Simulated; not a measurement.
# InGaP$_{2}$: an alloy series on one sublattice

InGaP$_{2}$, R3m, a = 3.999 Å, c = 19.686 Å. The structure is a Materials Project entry; whether it is the stable form wasn't checked. The program: PBEsol, PAW, 420 eV, Γ-centred 6×6×4 mesh on 16 atoms, Gaussian smearing 0.02 eV; no spin polarisation. Al replaces In on a share x of its sites in ordered cells of 16 atoms, relaxed within their symmetry; both ends keep this structure. The mixing energy is per mixed site over the two ends. The end at x = 1, AlGaP$_{2}$, was made by replacing every In; whether it exists in this structure wasn't checked, and against its stable phases the mixing energies would lie higher.

| x | mixing energy (meV/site) | V (Å³/atom) |
| --- | --- | --- |
| 0.000 | 0.0 | 22.720 |
| 0.250 | ? | ? |
| 0.500 | 14.9 | 21.460 |
| 0.750 | 11.5 | 20.868 |
| 1.000 | 0.0 | 20.299 |

Problem. Fit the regular-solution form ΔH = Ω x(1 − x), and V = the straight line between the end volumes + b x(1 − x), to the other rows and predict the missing row.

Solution. With w = x(1 − x): x = 0.500, w = 0.2500, ΔH/w = 60, excess volume -0.049; x = 0.750, w = 0.1875, ΔH/w = 61, excess volume -0.036. Least squares through zero (Σ w·y / Σ w²) gives Ω = 60.22 meV and b = -0.1963 Å³. At face value a random solution would unmix below Ω/2k_B = 350 K. At x = 0.250, w = 0.1875: ΔH = 11.3 meV/site and V = 22.078 Å³/atom (computed 22.076). The run gave 10.9 meV/site, so the fit is 0.4 meV/site too high, a small miss on the scale of the series.

Cost: 5 runs of about 51 core-minutes in all, on Intel Xeon Platinum 8259CL (Skylake/Cascade Lake) (shared hosts).